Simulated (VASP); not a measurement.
# NdCd: equation of state with PBE

NdCd:

```
Nd Cd
1.0
     3.84461    0.00000    0.00000
     0.00000    3.84461    0.00000
     0.00000    0.00000    3.84461
Nd Cd
1 1
Direct
  0.50000 0.50000 0.50000
  0.00000 0.00000 0.00000
```

The cell comes from a database or a generator and needn't be the stable form of this composition.

* Program: VASP 6.6.1
* Task: equation of state
* Functional: PBE
* Potentials or basis: VASP PAW PBE potentials, release 64 (Nd, Cd)
* Cutoff: 520 eV
* k mesh: 7 × 7 × 7
* Occupations: fermi-dirac, width 0.05 eV
* Spin: collinear spin, ferromagnetic start
* Starting moments: [3.0, 0.0] μB
* Further INCAR settings: ALGO = Normal; EDIFF = 1e-07; NBANDS = 24

```json
{
  "Equilibrium volume": "30.03 Å³/atom (rough: see the caveat)",
  "Bulk modulus": "36 GPa (rough)"
}
```

Energy against volume, from the lowest point:
```csv
volume (Å³/atom),energy (meV/atom)
26.709,50.22
27.277,33.26
27.845,20.19
28.414,10.67
28.982,4.31
29.550,0.85
30.118,0.00
```

All runs of the series together: 7.7 min on 1 thread of Intel(R) Xeon(R) Platinum 8488C (Sapphire Rapids) (shared host).

Caveat: the magnetic or orbital state may not be the lowest; the minimum lies near or beyond the end of the volumes run; without U or exact exchange the f levels are misplaced, which can shift volumes. The state reached can hang on the start; a lower one may exist.
